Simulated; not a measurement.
**A plane-wave run on SiO$_{2}$**

input.yaml

```yaml
crystal:
  lattice:
    - [5.52004238, 0.0, 0.0]
    - [3.12389947, 4.39195491, 0.0]
    - [0.79470789, 0.9378351, 5.75225577]
  atoms:
    - { symbol: Si, position: [0.63119, 0.15529, 0.92211] }
    - { symbol: Si, position: [0.74028, 0.53694, 0.09612] }
    - { symbol: Si, position: [0.07709, 0.98438, 0.51099] }
    - { symbol: Si, position: [0.67431, 0.80691, 0.61642] }
    - { symbol: O, position: [0.62734, 0.88862, 0.11558] }
    - { symbol: O, position: [0.93048, 0.81599, 0.4426] }
    - { symbol: O, position: [0.95278, 0.06157, 0.78337] }
    - { symbol: O, position: [0.4453, 0.75325, 0.51403] }
    - { symbol: O, position: [0.9764, 0.2886, 0.30715] }
    - { symbol: O, position: [0.46678, 0.14977, 0.71234] }
    - { symbol: O, position: [0.87702, 0.52473, 0.83219] }
    - { symbol: O, position: [0.49365, 0.46743, 0.04826] }
kpoints:
  mp_grid: { grid: [4, 4, 3], shift: [0.5, 0.0, 0.5] }
magnetization:
  spin_polarized: false
scf:
  occupations: { method: fermi_dirac, width: 0.011 }
  lower_state_search: "off"
  max_iter: 200
hamiltonian:
  pseudopotentials: { kind: paw }
  xc: pbe
basis:
  ecutwfc: 420
  fft_grid_basis: typed
output:
  forces: true
  stress: true
  eigenvalues: true
  populations: true
  elf: true
  write_potential: true
  volumetric_format: npy
  dos:
    e_range: [-12, 8]
    de: 0.05
    projected: { site_lists: { O: [O], Si: [Si] } }
checkpoint:
  read: saved_state
```

The saved state is an earlier solution for the same cell, perhaps on another mesh. 

Output (shortened):

```
Pseudopotentials: kind: paw
Pseudopotential: Si, paw, valence charge 4, recommended cutoff 420 eV (normal), Si.paw
Pseudopotential: O, paw, valence charge 6, recommended cutoff 420 eV (normal), O.paw
Functional definition: PBE
  exchange = pbe_x(kappa = kappa, mu = beta*pi^2/3)
  correlation = pbe_c(beta = beta)
Crystal: 12 atoms, lattice volume = 139.456 Å³
Basis set: ecut = 420 eV, 2729 PW (Γ), exchange–correlation on 80×80×80 points (8 copies of the dense FFT grid, shifted against one another)
Bands: 44, of which v1, the nominal top of the filled ones, is band 32 counted from 1 (31 counted from 0)
Symmetry: 1 space group operations
Space group: P1 (ITA 1), of the structure as read, at distance tolerance 5.2e-5 Å
k-points: 24 of 48 (time reversal used)
Initial density: read from a saved state, or passed on in memory by an earlier SCF of this step, an earlier step, the calling program or the single point that the run made first
Functional: x = pbe(κ = 0.804, μ = 0.2195), c = pbe(β = 0.0667)
SCF iter   1: F=—  Δρ=6.73e-4  dr2=1.26e-4
SCF iter   2: F=—  Δρ=3.41e-4  dr2=3.03e-5
SCF iter   3: F=—  Δρ=8.94e-5  dr2=6.31e-6
SCF iter   4: F=—  Δρ=2.19e-5  dr2=3.56e-7
SCF iter   5: F=-7092.9305 eV  Δρ=9.35e-6  dr2=8.15e-8
Free energy (F): -7092.9305 eV
Harris-Foulkes:  -7092.9305 eV  (|F-HF|=2.63e-8)
Internal energy: -7092.9305 eV  (E = F + TS)
E sigma→0 (E₀):  -7092.9305 eV
Fermi energy:    6.5316 eV
--- Per-component energies (eV) ---
  E_band       = -198.3628
  E_kinetic    = 1602.4026
  E_local      = -3668.8938  (includes V_loc(G=0)·N_el)
  E_nonlocal   = 477.6165
  E_hartree    = 1320.6305
  E_xc         = -816.5591
  E_vxc        = -948.0284  (∫ρ·V_xc dr)
  E_paw        = -3321.6186  (= ΣΔE_a)
  E_vpaw       = -302.7295  (= ΣTr[D̂ρ^β])
  E_aug_tail   = 0.0201  (compensation charges beyond the density's cutoff)
  E_ewald      = -2686.5286
  E_smearing   =  0.0000  (= −TS)
--- Forces (eV/Å), atoms counted from 1 ---
  atom   1  Si     0.1239    -0.1879    -0.3017
  atom   2  Si     0.2965     0.1186    -0.0690
  atom   3  Si    -0.7738     0.2651     0.8976
  atom   4  Si     0.7393     0.3456     0.6311
  atom   5  O      0.0027     0.1531     0.6698
  atom   6  O      0.4946     0.1765     0.1912
  atom   7  O     -0.3386    -1.0289    -0.5731
  atom   8  O     -0.0196     0.5883     0.4556
  atom   9  O     -0.4791     0.1458    -0.3170
  atom  10  O     -0.5535    -0.4313    -0.8327
  atom  11  O      0.6616     1.2223    -1.0966
  atom  12  O     -0.1540    -1.3672     0.3448
--- Stress (GPa, compression-positive) ---
        0.3991       0.8975      -1.0482
        0.8975      -1.2801       0.9413
       -1.0482       0.9413      -0.4213
  P = ⅓ Tr σ = -0.4341 GPa (-4.341 kbar)
```

Origin: a database entry at a rescaled volume. Caveats: atoms or cell far from equilibrium.

Timing: the run behind this (12 atoms in its input) took 11 s of wall time on one thread (processor not recorded). The program was a development build.
